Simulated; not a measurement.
Debugging a calculation of TaO$_{2}$

Intended: TaO$_{2}$, PBEsol, plane waves and PAW. The input:

```yaml
crystal:
  lattice:
    - [5.007146, 0.0, 0.0]
    - [0.0, 5.007146, 0.0]
    - [0.0, 0.0, 2.876101]
  atoms:
    - { symbol: Ta, position: [0.0, 0.0, 0.5] }
    - { symbol: Ta, position: [0.5, 0.5, 0.0] }
    - { symbol: O, position: [0.714724, 0.285276, 0.5] }
    - { symbol: O, position: [0.285276, 0.714724, 0.5] }
    - { symbol: O, position: [0.214724, 0.214724, 0.0] }
    - { symbol: O, position: [0.785276, 0.785276, 0.0] }
basis:
  ecutwfc: 420
kpoints:
  mp_grid: { grid: [8, 8, 12] }
hamiltonian:
  xc: pbesol
  hubbard: { sites: [{ species: O, l: f, u_eff: 4.0 }] }
scf:
  occupations: { method: gaussian, width: 0.1 }
output:
  forces: true
  stress: true
  eigenvalues: true
```

Command:

```bash
dft run input.yaml --threads 1 --pin off --max-ram 2560MiB --backend cpu --events-out ev --progress --plain --runs-dir out
```

Output, shortened:

```text
Error: inconsistent input (hamiltonian.hubbard.sites[].l, hamiltonian.hubbard.sites[].shell): the file of O doesn't list 4f, and it can't be added: PBE doesn't bind the shell 4f of the free atom, whose level lies at +1.15 eV. Type an atom or ion with it (hamiltonian.pseudopotentials.projection_atoms), take another file or name another shell
```

**Question.** Which fault does the input hold?
A. Cartesian positions typed as fractional ones
B. Spin-orbit coupling without non-collinear spin
C. A Hubbard U on a shell that the atom lacks
D. A relaxation cut at too few steps
E. A charge on a gapped cell under fixed occupations

**Answer.** C. The term needs an orbital to project on. The cure is the entry removed.

The change to the input:

```diff
 hamiltonian:
-  hubbard: { sites: [{ species: O, l: f, u_eff: 4.0 }] }
```

The mended run converges, with a pressure of -8.28 GPa, a largest force of 0.183 eV/Å, no gap.

Time of the mended run: 9.8 s on 1 thread of Oxide Virtual Turin-like Processor (Zen 5), with other jobs on the host, peak memory 0.48 GiB.